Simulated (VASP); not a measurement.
# HgSe (Fm-3m) in VASP: a series of runs

Runs on HgSe. Level: PBE. Tasks: single point.

All numbers are computed with VASP 6.6.1; they aren't measurements. Logs are shortened: lines on timing, memory, paths and dates and some standing lists are left out, and cuts for length are marked.

### Step 1. The crystal as given

The structure is cubic, space group Fm-3m (No. 225). The conventional cell has a = 5.809 Å, b = 5.809 Å, c = 5.809 Å, α = 90.00°, β = 90.00°, γ = 90.00°. Around Hg (site symmetry m-3m) lie 6 Se at 2.90 Å. Se (site symmetry m-3m) is surrounded by 6 Hg at 2.90 Å.

Measurements of this composition are mostly on another form, of space group No. 216.

### Step 2. Single point, PBE

INCAR

```
PREC = Accurate
ENCUT = 400
EDIFF = 1E-6
ISMEAR = 0
SIGMA = 0.02
LREAL = False
LASPH = True
NELM = 100
ALGO = Normal
ISIF = 2
LWAVE = False
LCHARG = False
GGA = PE
```

KPOINTS

```
regular mesh
0
Gamma
  4 4 4
```

POSCAR

```
HgSe
1.0
    0.0000000000      2.9046120000      2.9046120000
    2.9046120000      0.0000000000      2.9046120000
    2.9046120000      2.9046120000      0.0000000000
Hg Se
1 1
Direct
    0.0000000000      0.0000000000      0.0000000000
    0.5000000000      0.5000000000      0.5000000000
```

Potentials or basis: VASP PAW PBE potentials, release 64 (Hg_sv_GW, Se_GW).

The run is started by

```sh
> cat potpaw_PBE.64/Hg_sv_GW/POTCAR potpaw_PBE.64/Se_GW/POTCAR > POTCAR
> mpirun -np 1 vasp_std > vasp.out
```

OUTCAR:

```text
PREC = Accurate
   ENCUT = 400
   EDIFF = 1E-6
   ISMEAR = 0
   LREAL = False
   LASPH = True
   NELM = 100
   ISIF = 2
   GGA = PE

 ion  position               nearest neighbor table
   1  0.000  0.000  0.000-   2 2.90   2 2.90   2 2.90   2 2.90   2 2.90   2 2.90
   2  0.500  0.500  0.500-   1 2.90   1 2.90   1 2.90   1 2.90   1 2.90   1 2.90

  LATTYP: Found a face centered cubic cell.
 ALAT       =     5.8092240000

  Lattice vectors:

 A1 = (   0.0000000000,   2.9046120000,   2.9046120000)
 A2 = (   2.9046120000,   0.0000000000,   2.9046120000)
 A3 = (   2.9046120000,   2.9046120000,   0.0000000000)

Analysis of symmetry for initial positions (statically):
=====================================================================
 Subroutine PRICEL returns:
 Original cell was already a primitive cell.

 Routine SETGRP: Setting up the symmetry group for a
 face centered cubic supercell.

 Subroutine GETGRP returns: Found 48 space group operations
 (whereof 48 operations were pure point group operations)
 out of a pool of 48 trial point group operations.

The static configuration has the point symmetry O_h .

Analysis of symmetry for dynamics (positions and initial velocities):
=====================================================================
 Subroutine PRICEL returns:
 Original cell was already a primitive cell.

 Routine SETGRP: Setting up the symmetry group for a
 face centered cubic supercell.

 Subroutine GETGRP returns: Found 48 space group operations
 (whereof 48 operations were pure point group operations)
 out of a pool of 48 trial point group operations.

The dynamic configuration has the point symmetry O_h .

 Subroutine INISYM returns: Found 48 space group operations
 (whereof 48 operations are pure point group operations),
 and found     1 'primitive' translations

----------------------------------------------------------------------------------------

                                     Primitive cell

  volume of cell :      49.0111

  direct lattice vectors                    reciprocal lattice vectors
     0.000000000  2.904612000  2.904612000    -0.172140031  0.172140031  0.172140031
     2.904612000  0.000000000  2.904612000     0.172140031 -0.172140031  0.172140031
     2.904612000  2.904612000  0.000000000     0.172140031  0.172140031 -0.172140031

  length of vectors
     4.107741684  4.107741684  4.107741684     0.298155280  0.298155280  0.298155280

  position of ions in fractional coordinates (direct lattice)
     0.000000000  0.000000000  0.000000000
     0.500000000  0.500000000  0.500000000

  ion indices of the primitive-cell ions
   primitive index   ion index
                 1           1
                 2           2

----------------------------------------------------------------------------------------

 KPOINTS: regular mesh

Automatic generation of k-mesh.
 Grid dimensions read from file:
 generate k-points for:    4    4    4

 Generating k-lattice:

  Cartesian coordinates                     Fractional coordinates (reciprocal lattice)
    -0.043035008  0.043035008  0.043035008     0.250000000  0.000000000  0.000000000
     0.043035008 -0.043035008  0.043035008     0.000000000  0.250000000  0.000000000
     0.043035008  0.043035008 -0.043035008     0.000000000  0.000000000  0.250000000

  Length of vectors
     0.074538820  0.074538820  0.074538820

  Shift w.r.t. Gamma in fractional coordinates (k-lattice)
     0.000000000  0.000000000  0.000000000

 Subroutine IBZKPT returns following result:
 ===========================================

 Found      8 irreducible k-points:

 Following reciprocal coordinates:
            Coordinates               Weight
  0.000000  0.000000  0.000000      1.000000
  0.250000  0.000000  0.000000      8.000000
  0.500000  0.000000  0.000000      4.000000
  0.250000  0.250000  0.000000      6.000000
  0.500000  0.250000  0.000000     24.000000
 -0.250000  0.250000  0.000000     12.000000
  0.500000  0.500000  0.000000      3.000000
 -0.250000  0.500000  0.250000      6.000000
   k-points           NKPTS =      8   k-points in BZ     NKDIM =      8   number of bands    NBANDS=     17
   number of dos      NEDOS =    301   number of ions     NIONS =      2
   total plane-waves  NPLWV =  21952
   dimension x,y,z NGX =    28 NGY =   28 NGZ =   28
   dimension x,y,z NGXF=    56 NGYF=   56 NGZF=   56
   ions per type =               1   1
   NGX,Y,Z   is equivalent  to a cutoff of  11.33, 11.33, 11.33 a.u.
   NGXF,Y,Z  is equivalent  to a cutoff of  22.66, 22.66, 22.66 a.u.
 SYSTEM =  unknown system
   PREC   = accura    normal or accurate (medium, high low for compatibility)
   ISTART =      0    job   : 0-new  1-cont  2-samecut
   ICHARG =      2    charge: 1-file 2-atom 10-const
   ISPIN  =      1    spin polarized calculation?
   LNONCOLLINEAR =      F non collinear calculations
   LSORBIT =      F    spin-orbit coupling
   LASPH  =      T    aspherical Exc in radial PAW
   ENCUT  =  400.0 eV  29.40 Ry    5.42 a.u.   6.70  6.70  6.70*2*pi/ulx,y,z
   NELM   =    100;   NELMIN=  2; NELMDL= -5     # of ELM steps
   EDIFF  = 0.1E-05   stopping-criterion for ELM
   LREAL  =      F    real-space projection
   EDIFFG = 0.1E-04   stopping-criterion for IOM
   NSW    =      0    number of steps for IOM
   IBRION =     -1    ionic relax: 0-MD 1-quasi-New 2-CG
   NFREE  =      0    steps in history (QN), initial steepest desc. (CG)
   ISIF   =      2    stress and relaxation
   ISYM   =      2    0-nonsym 1-usesym 2-fastsym
   POTIM  = 0.5000    time-step for ionic-motion
   TEBEG  =    0.0;   TEEND  =   0.0 temperature during run
   PSTRESS=    0.0 pullay stress
   NELECT =      26.0000    total number of electrons
   NUPDOWN=      -1.0000    fix difference up-down
   EMIN   =  10.00;   EMAX   =-10.00  energy-range for DOS
   EFERMI =   0.00;   METHOD = LEGACY
   ISMEAR =     0;   SIGMA  =   0.02  broadening in eV -4-tet -1-fermi 0-gaus
   EFERMI_NEDOS =   21; number of points for ismear=-14 and -15
   IALGO  =     38    algorithm
   IMIX   =      4    mixing-type and parameters
     AMIX     =   0.40;   BMIX     =  1.00
     AMIX_MAG =   1.60;   BMIX_MAG =  1.00
  volume/ion in A,a.u.               =      24.51       165.37
  Fermi-wavevector in a.u.,A,eV,Ry     =   1.325260  2.504379 23.896111  1.756315
  Thomas-Fermi vector in A             =   2.454734
   LORBIT       =      0    0 simple, 1 ext, 2 COOP (PROOUT), +10 PAW based schemes
   GGA     = PE    functional components
   LHFCALC =     F    Hartree Fock is set to
   AEXX    =    0.0000 exact exchange contribution
   IVDW    =     0    specifies the selected vdW correction
   LEPSILON=     F    determine dielectric tensor
   LRPA    =     F    only Hartree local field effects (RPA)
 non-spin polarized calculation
 Gauss-broadening in eV      SIGMA  =   0.02
  energy-cutoff  :      400.00
  volume of cell :       49.01
 maximum number of plane-waves:       896
 NGX is ok and might be reduce to    28
   NGX = 13   NGY = 13   NGZ = 13

 number of electron      25.9999994 magnetization

 Free energy of the ion-electron system (eV)
  ---------------------------------------------------
  ext. energy  EPLUGINS =         0.00000000
  ---------------------------------------------------
  free energy    TOTEN  =        -3.72423833 eV

  energy without entropy =       -3.72282786  energy(sigma->0) =       -3.72353309

 E-fermi :   4.3505     XC(G=0): -10.2358

 val. band max:        4.3504836351   @ k =   0.5000   0.0000   0.0000
 cond. band min:       4.3504837351   @ k =   0.5000   0.0000   0.0000
 fundamental gap:      0.0000001000
 Fermi energy:         4.3504836851

 k-point     1 :       0.0000    0.0000    0.0000
  band No.  band energies     occupation
      1    -110.2922      2.00000
      2     -58.6709      2.00000
      3     -58.6709      2.00000
      4     -58.6709      2.00000
      5      -9.0537      2.00000
      6      -2.2215      2.00000
[... 9 lines left out ...]
     16      13.3048      0.00000
     17      13.3075      0.00000

 k-point     2 :       0.2500    0.0000    0.0000
  band No.  band energies     occupation
      1    -110.2922      2.00000
      2     -58.6713      2.00000
      3     -58.6713      2.00000
      4     -58.6710      2.00000
      5      -8.6350      2.00000
      6      -2.4551      2.00000
[... 9 lines left out ...]
     16      10.8410      0.00000
     17      10.8410      0.00000

 k-point     3 :       0.5000    0.0000    0.0000
  band No.  band energies     occupation
      1    -110.2918      2.00000
      2     -58.6716      2.00000
      3     -58.6709      2.00000
      4     -58.6709      2.00000
      5      -8.1061      2.00000
      6      -2.8494      2.00000
[... 9 lines left out ...]
     16       9.2763      0.00000
     17       9.2763      0.00000

 k-point     4 :       0.2500    0.2500    0.0000
  band No.  band energies     occupation
      1    -110.2917      2.00000
      2     -58.6710      2.00000
      3     -58.6710      2.00000
      4     -58.6705      2.00000
      5      -8.5747      2.00000
      6      -2.5719      2.00000
[... 9 lines left out ...]
     16      11.0695      0.00000
     17      12.5266      0.00000

 k-point     5 :       0.5000    0.2500    0.0000
  band No.  band energies     occupation
      1    -110.2920      2.00000
      2     -58.6719      2.00000
      3     -58.6712      2.00000
      4     -58.6711      2.00000
      5      -8.1754      2.00000
      6      -2.4280      2.00000
[... 9 lines left out ...]
     16      11.5455      0.00000
     17      11.6362      0.00000

 k-point     6 :      -0.2500    0.2500    0.0000
  band No.  band energies     occupation
      1    -110.2919      2.00000
      2     -58.6714      2.00000
      3     -58.6712      2.00000
      4     -58.6710      2.00000
      5      -8.2379      2.00000
      6      -2.6649      2.00000
[... 9 lines left out ...]
     16      10.0447      0.00000
     17      10.9872      0.00000

 k-point     7 :       0.5000    0.5000    0.0000
  band No.  band energies     occupation
      1    -110.2919      2.00000
      2     -58.6722      2.00000
      3     -58.6713      2.00000
      4     -58.6713      2.00000
      5      -8.2341      2.00000
      6      -2.3923      2.00000
[... 9 lines left out ...]
     16      13.3300      0.00000
     17      14.0796      0.00000

 k-point     8 :      -0.2500    0.5000    0.2500
  band No.  band energies     occupation
      1    -110.2920      2.00000
      2     -58.6716      2.00000
      3     -58.6716      2.00000
      4     -58.6712      2.00000
      5      -8.1173      2.00000
      6      -2.5008      2.00000
[... 9 lines left out ...]
     16      11.4593      0.00000
     17      11.4593      0.00000

------------------------ aborting loop because EDIFF is reached ----------------------------------------

  FORCE on cell =-STRESS in cart. coord.  units (eV):
  Direction    XX          YY          ZZ          XY          YZ          ZX
  --------------------------------------------------------------------------------------
  -------------------------------------------------------------------------------------
  Total       -0.3184404     -0.3184404     -0.3184404     -0.0000000      0.0000000     -0.0000000
  in kB      -10.4098490    -10.4098490    -10.4098490     -0.0000000      0.0000000     -0.0000000
  external PRESSURE =     -10.4098490 kB  Pullay stress =       0.0000000 kB

 VOLUME and BASIS-vectors are now :
 -----------------------------------------------------------------------------
  energy-cutoff  :      400.00
  volume of cell :       49.01
      direct lattice vectors                 reciprocal lattice vectors
     0.000000000  2.904612000  2.904612000    -0.172140031  0.172140031  0.172140031
     2.904612000  0.000000000  2.904612000     0.172140031 -0.172140031  0.172140031
     2.904612000  2.904612000  0.000000000     0.172140031  0.172140031 -0.172140031

 POSITION                                       TOTAL-FORCE (eV/Angst)
 -----------------------------------------------------------------------------------
      0.00000      0.00000      0.00000         0.000000      0.000000      0.000000
      2.90461      2.90461      2.90461        -0.000000     -0.000000      0.000000
 -----------------------------------------------------------------------------------
    total drift:                               -0.000000      0.000000      0.000000

  FREE ENERGIE OF THE ION-ELECTRON SYSTEM (eV)
  ---------------------------------------------------
  free  energy   TOTEN  =        -3.7242383306 eV

  energy  without entropy=       -3.7228278567  energy(sigma->0) =       -3.72353309
```

It took 15 s on 1 thread of AMD EPYC 7R43 (Zen 3), shared host; peak memory 0.12 GiB.

Results:

```
Free energy            : -3.7242 eV
Pressure               : -1.0 GPa
Band gap on the k mesh : none (metal or under the smearing width)
```

Caveat: the k mesh is coarse (spacing up to 0.47 Å⁻¹), so the values aren't converged. Spin-orbit coupling is left out, which matters for the levels of Hg.

### Step 3. Single point, PBE

INCAR

```
SYSTEM = HgSe
PREC = Accurate
ENCUT = 450
EDIFF = 1E-6
ISMEAR = 0
SIGMA = 0.02
LREAL = .False.
LASPH = .True.
NELM = 100
ALGO = Normal
ISIF = 2
LWAVE = .False.
LCHARG = .True.
GGA = PE
LELF = .True.
LVHAR = .True.
NBANDS = 20
```

KPOINTS

```
regular mesh
0
Gamma
  5 5 5
  0 0 0
```

POSCAR is that of step 2.

Potentials or basis: VASP PAW PBE potentials, release 64 (Hg_sv_GW, Se_GW).

The run is started by

```sh
> cat potpaw_PBE.64/Hg_sv_GW/POTCAR potpaw_PBE.64/Se_GW/POTCAR > POTCAR
> mpirun -np 1 vasp_std > vasp.out
```

It took 20 s on 1 thread of AMD EPYC 7R43 (Zen 3), shared host; peak memory 0.13 GiB.

The run converged. Its results:

```
Free energy            : -3.7829 eV
Pressure               : -1.8 GPa
Band gap on the k mesh : none (metal or under the smearing width)
```

Levels at points of the mesh, in eV from the Fermi level:
| k point | band 9 | band 10 | band 11 | band 12 | band 13 | band 14 | band 15 | band 16 | band 17 | band 18 |
| --- | --- | --- | --- | --- | --- | --- | --- | --- | --- | --- |
| (0.00, 0.00, 0.00) | -6.25 | -6.25 | -1.42 | -1.03 | -1.03 | -1.03 | 9.16 | 9.16 | 9.16 | 9.63 |

Caveat: the k mesh is coarse (spacing up to 0.37 Å⁻¹), so the values aren't converged. The run has no spin-orbit coupling, so splittings on Hg are missing.

### Step 4. Single point, PBE

INCAR

```
  PREC = Accurate
  ENCUT = 450
  EDIFF = 1E-6
  ISMEAR = 0
  SIGMA = 0.02
  LREAL = False
  LASPH = True
  NELM = 100
  ALGO = Normal
  ISIF = 2
  LWAVE = False
  LCHARG = False
  GGA = PE
  NBANDS = 20
```

KPOINTS

```
regular mesh
0
Gamma
  4 4 4
```

POSCAR is that of step 3.

Potentials or basis: VASP PAW PBE potentials, release 64 (Hg_sv_GW, Se_GW).

The run is started by

```sh
> cat potpaw_PBE.64/Hg_sv_GW/POTCAR potpaw_PBE.64/Se_GW/POTCAR > POTCAR
> mpirun -np 1 vasp_std > vasp.out
```

OUTCAR:

```text
PREC = Accurate
   ENCUT = 450
   EDIFF = 1E-6
   ISMEAR = 0
   LREAL = False
   LASPH = True
   NELM = 100
   ISIF = 2
   GGA = PE

 ion  position               nearest neighbor table
   1  0.000  0.000  0.000-   2 2.90   2 2.90   2 2.90   2 2.90   2 2.90   2 2.90
   2  0.500  0.500  0.500-   1 2.90   1 2.90   1 2.90   1 2.90   1 2.90   1 2.90

  LATTYP: Found a face centered cubic cell.
 ALAT       =     5.8092240000

  Lattice vectors:

 A1 = (   0.0000000000,   2.9046120000,   2.9046120000)
[... 352 lines left out ...]
------------------------ aborting loop because EDIFF is reached ----------------------------------------

  FORCE on cell =-STRESS in cart. coord.  units (eV):
  Direction    XX          YY          ZZ          XY          YZ          ZX
  --------------------------------------------------------------------------------------
  -------------------------------------------------------------------------------------
  Total       -0.2996828     -0.2996828     -0.2996828      0.0000000      0.0000000     -0.0000000
  in kB       -9.7966599     -9.7966599     -9.7966599      0.0000000      0.0000000     -0.0000000
  external PRESSURE =      -9.7966599 kB  Pullay stress =       0.0000000 kB

 VOLUME and BASIS-vectors are now :
 -----------------------------------------------------------------------------
  energy-cutoff  :      450.00
  volume of cell :       49.01
      direct lattice vectors                 reciprocal lattice vectors
     0.000000000  2.904612000  2.904612000    -0.172140031  0.172140031  0.172140031
     2.904612000  0.000000000  2.904612000     0.172140031 -0.172140031  0.172140031
     2.904612000  2.904612000  0.000000000     0.172140031  0.172140031 -0.172140031

 POSITION                                       TOTAL-FORCE (eV/Angst)
 -----------------------------------------------------------------------------------
      0.00000      0.00000      0.00000        -0.000000      0.000000     -0.000000
      2.90461      2.90461      2.90461         0.000000     -0.000000      0.000000
 -----------------------------------------------------------------------------------
    total drift:                               -0.000000      0.000000      0.000000

  FREE ENERGIE OF THE ION-ELECTRON SYSTEM (eV)
  ---------------------------------------------------
  free  energy   TOTEN  =        -3.7340718320 eV

  energy  without entropy=       -3.7326613580  energy(sigma->0) =       -3.73336659
```

OSZICAR:

```text
N       E                     dE             d eps       ncg     rms          rms(c)
DAV:   1     0.323856977876E+03    0.32386E+03   -0.13274E+04   336   0.139E+03
DAV:   2     0.230797458653E+02   -0.30078E+03   -0.27581E+03   320   0.550E+02
DAV:   3    -0.321694225795E+01   -0.26297E+02   -0.26036E+02   428   0.147E+02
DAV:   4    -0.407698366039E+01   -0.86004E+00   -0.85798E+00   396   0.295E+01
DAV:   5    -0.409784435489E+01   -0.20861E-01   -0.20854E-01   464   0.447E+00    0.182E+01
DAV:   6    -0.374435858863E+01    0.35349E+00   -0.73488E-01   516   0.121E+01    0.133E+01
DAV:   7    -0.373699069478E+01    0.73679E-02   -0.23149E-01   408   0.363E+00    0.460E+00
DAV:   8    -0.373464486031E+01    0.23458E-02   -0.24812E-02   476   0.262E+00    0.427E-01
DAV:   9    -0.373405824187E+01    0.58662E-03   -0.37690E-03   428   0.106E+00    0.105E-01
DAV:  10    -0.373406642764E+01   -0.81858E-05   -0.61271E-05   380   0.736E-02    0.709E-02
DAV:  11    -0.373407305672E+01   -0.66291E-05   -0.29176E-05   468   0.789E-02    0.151E-02
DAV:  12    -0.373407175097E+01    0.13058E-05   -0.24618E-06   308   0.316E-02    0.835E-03
DAV:  13    -0.373407183195E+01   -0.80985E-07   -0.97472E-07   288   0.101E-02
   1 F= -.37340718E+01 E0= -.37333666E+01  d E =-.141047E-02
```

stdout:

```text
POSCAR found type information on POSCAR HgSe
 POSCAR found :  2 types and       2 ions
 scaLAPACK will be used
 LDA part: xc-table for (Slater+PW92), standard interpolation
 POSCAR, INCAR and KPOINTS ok, starting setup
 FFT: planning ... GRIDC
 FFT: planning ... GRID_SOFT
 FFT: planning ... GRID
 WAVECAR not read
 entering main loop
```

Run time: 15 s. Hardware: 1 thread of Intel Xeon Platinum 8259CL at 2.50GHz (Skylake/Cascade Lake), shared host; peak memory 0.16 GiB.

Results:

- Free energy: -3.7341 eV
- Pressure: -1.0 GPa
- Band gap on the k mesh: none (metal or under the smearing width)

Levels at points of the mesh, in eV from the Fermi level:
```
           k point  band 11  band 12  band 13  band 14  band 15  band 16
(0.00, 0.00, 0.00)    -1.63    -1.13    -1.13    -1.13     8.95     8.95
(0.50, 0.00, 0.00)    -5.29     0.00     0.00     2.64     4.10     4.92
(0.50, 0.50, 0.00)    -4.34    -2.45    -2.45    -2.36     5.95     8.98
```

Caveat: the k mesh is coarse (spacing up to 0.47 Å⁻¹), so the values aren't converged.

### Step 5. Summary

| k mesh | cutoff (eV) | gap on the mesh (eV) | pressure (GPa) |
| --- | --- | --- | --- |
| 4 × 4 × 4 | 400 | none | -1.0 |
| 5 × 5 × 5 | 450 | none | -1.8 |
| 4 × 4 × 4 | 450 | none | -1.0 |

Alike in all rows: task single point; level PBE; potentials or basis VASP PAW PBE potentials, release 64 (Hg_sv_GW, Se_GW); no spin polarisation; cell as given; smearing gaussian 0.02 eV; the mesh is coarse, so values aren't converged.

Caveats: all runs use coarse meshes.

Total energies depend on the potentials used, so only differences within one code and one set of settings carry meaning.
